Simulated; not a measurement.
# GeP: response to biaxial strain in the a-b plane

The task here is to estimate one member of a computed series from the others.

Method: DFT r2SCAN, scalar-relativistic, plane waves, PAW.

2 further runs of the same task are left out: 2 set aside as unsound or not needed.

**The structure to begin with**

Symmetry: I4mm, No. 107, tetragonal system. Conventional cell: a = 3.536 Å, b = 3.536 Å, c = 5.715 Å, α = 90.00°, β = 90.00°, γ = 90.00°. Ge (site symmetry 4mm) is surrounded by 5 P at 2.38 to 2.55 Å. P (site symmetry 4mm) has 5 Ge at 2.38 to 2.55 Å as nearest neighbours.

As a file:

```xyz
4
Lattice="3.5361 0.0000 0.0000 0.0000 3.5361 0.0000 0.0000 0.0000 5.7152" Properties=species:S:1:pos:R:3 pbc="T T T"
Ge    0.0000    0.0000    0.0290
Ge    1.7681    1.7681    2.8866
P     0.0000    0.0000    2.4114
P     1.7681    1.7681    5.2689
```

The unstrained cell was computed beforehand with the same settings: E(σ→0) = -10123.8338 eV for 4 atoms, gap none (metal).

Set-up of the first run:

input.yaml reads:

```yaml
crystal:
  lattice:
    - [3.4653799654, 0.0, 0.0]
    - [0.0, 3.4653799654, 0.0]
    - [0.0, 0.0, 5.7837458656]
  atoms:
    - { symbol: Ge, position: [0.0, 0.0, 0.0050765598] }
    - { symbol: Ge, position: [0.5, 0.5, 0.5050765598] }
    - { symbol: P, position: [0.0, 0.0, 0.4219234402] }
    - { symbol: P, position: [0.5, 0.5, 0.9219234402] }
basis:
  ecutwfc: 500
kpoints:
  mp_grid: { grid: [12, 12, 8] }
hamiltonian:
  xc: r2scan
scf:
  occupations: { method: gaussian, width: 0.1 }
output:
  forces: true
  stress: true
  eigenvalues: true
relax:
  adjacent_minimum: "off"
  f_tol: 0.008
  max_steps: 40
  cell: { stress_tol: 0.05, fix: [a, b, gamma] }
```

Among the steps run: The cell strained by -2.0 %; The cell strained by +2.0 %; The cell strained by -4.0 %; At +4.0 %; The cell strained by -6.0 %.

One of the session's tables, all rows but one given; the rest of the session is left out.

It belongs to the step «Energy and stress against strain (a metal throughout)». Lengths are those of the vectors of the cell that was run; stresses in GPa:

| strain (%) | ΔE (meV/atom) | a (Å) | b (Å) | c (Å) |
| --- | --- | --- | --- | --- |
| -6.0 | 136.7 | 3.324 | 3.324 | 5.866 |
| -4.0 | 58.8 | 3.395 | 3.395 | 5.760 |
| -2.0 | 14.0 | 3.465 | 3.465 | 5.723 |
| +0.0 | 0.0 | 3.536 | 3.536 | 5.715 |
| +2.0 | ? | ? | ? | ? |
| +4.0 | 41.4 | 3.678 | 3.678 | 5.665 |

Estimate the missing values for strain (%) = +2.0.

Worked estimate for «ΔE (meV/atom)». A straight line through the neighbours (0.0, 0.0) and (4.0, 41.4) gives 0.0 + (41.4 − 0.0) × (2.0 − 0.0) / (4.0 − 0.0) = 20.7; a parabola fitted to 3 rows on both sides gives 9.1.

As computed: ΔE (meV/atom): 10.7; a (Å): 3.607; b (Å): 3.607; c (Å): 5.689. In «ΔE (meV/atom)» the line misses by +10.0 and the parabola by -1.6.

ΔE is over the unstrained cell. Stress in GPa, positive in compression, on the Cartesian axes of the input. 

Wall time of the runs: r2SCAN single point (4 atoms), 23 s; r2SCAN cell relaxation (6 runs, 2 to 4 atoms), 87 s to 2.4 min each. They ran on one thread (processor not recorded). The times give a sense of scale, and aren't a controlled comparison. The program was a development build.
